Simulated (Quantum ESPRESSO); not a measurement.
**WC in Quantum ESPRESSO: the effect of target pressure**

The system is WC.

```
W C
1.0
     0.00000    2.19268    2.19268
     2.19268    0.00000    2.19268
     2.19268    2.19268    0.00000
W C
1 1
Direct
  0.00000 0.00000 0.00000
  0.50000 0.50000 0.50000
```

Measurements of this composition are mostly on another form, of space group No. 187.

Alike in all runs:

```yaml
Program: Quantum ESPRESSO 7.5
Task: phonons
Functional: LDA
Potentials_or_basis: PseudoDojo 0.4.1 SR LDA standard
Cutoff: 1116 eV
Density_cutoff: 4463 eV
k_mesh: 10 × 10 × 10
Occupations: cold, width 0.2 eV
Spin: no spin polarisation
```

Each run relaxes the cell or the atoms first.

| target pressure | relaxed volume (Å³/atom) | highest phonon frequency (cm⁻¹) |
| --- | --- | --- |
| 0 GPa | 10.08 | 465 |
| 5 GPa | 9.96 | 481 |
| 10 GPa | 9.84 | 496 |
| 20 GPa | ? | ? |

Question: What does the run with target pressure 20 GPa give?

Answer: Relaxed volume 9.64 Å³/atom; highest phonon frequency 523 cm⁻¹.

Worked out: A straight line through the other rows of the relaxed volume, of slope -0.024 Å³/atom per GPa, extrapolates to 9.60 Å³/atom, against the run's 9.64. A straight line through the other rows of the highest phonon frequency, of slope 3.1 cm⁻¹ per GPa, extrapolates to 527 cm⁻¹, against the run's 523.

Caveats: the cell is more than 3 GPa from zero pressure, which shifts response properties (some runs).

Timing: 4 timed runs behind this (LDA phonon) took 3.3 to 3.7 min of wall time each, on one thread of Intel Xeon 6975P-C (Granite Rapids). The hosts were shared with other jobs, which can slow a run.
